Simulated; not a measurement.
Crystal: ZrSeS.

```
Zr Se S
1.0
     3.75002    0.00000    0.00000
    -1.87501    3.24762    0.00000
     0.00000    0.00000    6.23482
Zr Se S
1 1 1
Direct
  0.00000 0.00000 0.01251
  0.66667 0.33333 0.75338
  0.33333 0.66667 0.23411
```

The cell comes from a database or a generator and needn't be the stable form of this composition.

```yaml
Program: an electronic-structure code
Task: relaxation of cell and atoms
Functional: PBEsol
Potentials_or_basis: built-in PAW
Cutoff: "420 eV (not typed: the program's choice for these potentials)"
k_mesh: 8 × 8 × 5
Occupations: fermi-dirac, width 0.05 eV
Spin: no spin polarisation
Hubbard_terms: Zr d U = 5 eV
```

At the start: volume 25.31 Å³/atom.

How do energy, volume and symmetry change on relaxing?

It ends after 7 steps and the volume is 25.55 Å³/atom (+0.9 %); space group P3m1 (No. 156, to 0.05 Å).

The path:
| step | energy change (eV) | largest force (eV/Å) | volume (Å³) |
| --- | --- | --- | --- |
| 1 | 0.0000 | 0.2109 | 75.93 |
| 2 | -0.0073 | 0.1648 | 79.39 |
| 3 | -0.0162 | 0.0017 | 77.66 |
| 4 | -0.0166 | 0.0052 | 77.23 |
| 5 | -0.0168 | 0.0114 | 76.62 |
| 6 | -0.0169 | 0.0017 | 76.64 |
| 7 | -0.0170 | 0.0018 | 76.64 |

Final structure:
```yaml
crystal:
  lattice:
    - [3.80562, 0.00000, 0.00000]
    - [-1.90281, 3.29576, 0.00000]
    - [0.00000, 0.00000, 6.11018]
  atoms:
    - { symbol: Zr, position: [0.00000, 0.00000, 0.01241] }
    - { symbol: Se, position: [0.66667, 0.33333, 0.75010] }
    - { symbol: S, position: [0.33333, 0.66667, 0.23749] }
```

Caveat: the plane-wave basis is chosen anew once the cell has moved, so the energies of steps on either side of that aren't comparable; this functional lacks dispersion, which binds the layers, so the pressure and a relaxed spacing across them are unreliable; the PAW data sets come from PBE, with cores solved anew for the run's functional, which leaves a small shift of forces and pressure.

Run time: the PBEsol+U cell relaxation behind this (3 atoms in its input) took 94 s of wall time on 2 threads of Intel Xeon at 2.5 GHz (Skylake/Cascade Lake), with a peak memory of 0.5 GiB. The command was `dft run input.yaml --threads 2 --pin off --max-ram 5632MiB --backend cpu --events-out ev --progress --plain --runs-dir out`. The host was shared with other jobs. The program was a development build.
